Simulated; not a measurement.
Crystal: CuS.

```xyz
2
Lattice="0.0000 2.4399 2.4399 2.4399 0.0000 2.4399 2.4399 2.4399 0.0000" Properties=species:S:1:pos:R:3 pbc="T T T"
Cu    0.0000    0.0000    0.0000
S     2.4399    2.4399    2.4399
```

Measurements of this composition are mostly on another form, of space group No. 194.

Base run:

* Program: an electronic-structure code
* Functional: PBEsol
* Potentials or basis: all-electron LAPW, scalar-relativistic
* Cutoff: 255 eV
* Density cutoff: 1019 eV
* Basis error allowed: 0.001 eV/atom
* k mesh: 9 × 9 × 9
* Occupations: fermi-dirac, width 0.05 eV
* Spin: no spin polarisation
* Hubbard terms: Cu d U = 2 eV

Its results: band gap on the k mesh none (metal or under the smearing width); pressure -4.7 GPa.

**Question.** The run is repeated on the same cell with these changes: hubbard terms from Cu d U = 2 eV to Cu d U = 8 eV. What comes out?

**Answer.** Band gap on the k mesh none (metal or under the smearing width); pressure -2.0 GPa.

Caveats: U is the effective U less J, on atomic orbitals that reach past the spheres; the run has no spin polarisation; U without spin polarisation on a metal has little footing.

Not every run made on this cell is shown here.

Two timed runs behind this (PBEsol+U single point; inputs of 2 atoms) needed 9.3 s of wall time each, on one thread of Arm Neoverse V2. Launch command: `dft run input.yaml --threads 1 --pin off --max-ram 3072MiB --backend cpu --events-out ev --progress --plain --runs-dir out`. The hosts were shared, and the program was a development build.
